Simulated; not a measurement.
## LiZr2As3O12: 75As NMR of the central transition

Cell: a computed structure from the Materials Project (it need not be an observed phase), atoms as given.

```xyz
36
Lattice="4.6672 2.6946 7.5318 -4.6672 2.6946 7.5318 0.0000 -5.3892 7.5318" Properties=species:S:1:pos:R:3 pbc="T T T"
Li    0.0000    0.0000    0.0000
Li    0.0000    0.0000   11.2977
Zr    0.0000    0.0000   19.4231
Zr    0.0000    0.0000    8.1254
Zr    0.0000    0.0000    3.1724
Zr    0.0000    0.0000   14.4701
As   -1.9298   -2.6946    9.4148
As   -1.3687    3.0186    9.4148
As    3.2985   -0.3240    9.4148
As    1.3687   -3.0186   13.1807
As   -3.2985    0.3240   13.1807
As    1.9298    2.6946   13.1807
O     1.7475   -0.0265   18.3387
O    -0.8967   -1.5002   18.3387
O    -0.8508    1.5267   18.3387
O     0.8508    1.5267    7.0410
O     0.8967   -1.5002    7.0410
O    -1.7475   -0.0265    7.0410
O    -1.7475    0.0265    4.2567
O     0.8967    1.5002    4.2567
O     0.8508   -1.5267    4.2567
O    -0.8508   -1.5267   15.5544
O    -0.8967    1.5002   15.5544
O     1.7475    0.0265   15.5544
O     0.9585    4.1007   13.3180
O     3.0720   -2.8805   13.3180
O    -4.0306   -1.2202   13.3180
O    -0.6366    1.4744    9.5521
O     1.5952   -0.1858    9.5521
O    -0.9585   -1.2885    9.5521
O    -0.9585   -4.1007    9.2774
O    -3.0720    2.8805    9.2774
O     4.0306    1.2202    9.2774
O     0.6366   -1.4744   13.0433
O    -1.5952    0.1858   13.0433
O     0.9585    1.2885   13.0433
```

Atoms are numbered from 1 in the order listed; like atoms form one site, named after its first atom.

All values are calculated (DFT, PBE, plane waves and PAW, scalar-relativistic, 420 eV cutoff, Γ-centred 3×3×3 k-points, Fermi–Dirac smearing 0.02 eV), not measured.

75As has I = 3/2 and Q = 311.0 mb (Pyykkö 2018); at 9.4 T its Larmor frequency is ν₀ = 68.8 MHz. Only the quadrupole interaction is simulated: positions count from each site's isotropic chemical shift, and shift anisotropy, dipolar and J coupling are left out.

Simulated pattern of one As site (static powder, Gaussian broadening 40 kHz):

offset (kHz), height and a bar:
```
   -472.6          0 
   -453.4          5 #
   -434.3         22 ######
   -415.2         45 #############
   -396.1         58 #################
   -377.0         63 ###################
   -357.9         68 ####################
   -338.8         75 ######################
   -319.7         86 ##########################
   -300.6        100 ##############################
   -281.5        100 ##############################
   -262.4         86 ##########################
   -243.3         74 ######################
   -224.2         68 ####################
   -205.1         63 ###################
   -186.0         60 ##################
   -166.9         58 #################
   -147.8         56 #################
   -128.7         54 ################
   -109.6         53 ################
    -90.5         53 ################
    -71.4         52 ################
    -52.3         52 ################
    -33.2         52 ###############
    -14.1         50 ###############
      5.0         46 ##############
     24.1         43 #############
     43.2         43 #############
     62.4         45 #############
     81.5         48 ##############
    100.6         52 ################
    119.7         58 #################
    138.8         69 #####################
    157.9         86 ##########################
    177.0         96 #############################
    196.1         81 ########################
    215.2         53 ################
    234.3         24 #######
    253.4          5 #
    272.5          0
```

(1) Which |C_Q| and η does the pattern imply?

## Answers

(1) The pattern spans 659 kHz before broadening and its centre of gravity is at -109 kHz, which fixes P_Q; the places of the horns and steps fix η. That gives P_Q = 17.3 MHz, |C_Q| = 17.2 MHz and η = 0.19. The sign of C_Q can't be read from the pattern.

The largest force is 0.3 eV/Å, so the atoms aren't at the calculated equilibrium and relaxing them would move these values.

The run took 81 s of wall time (81 s of CPU time) and 1.3 GiB at its peak, on 1 thread of Arm Neoverse V2 (aarch64; 8 cores open to the job, memory cap 2.5 GiB, no GPU), a shared host with a load of 0.8 a core.
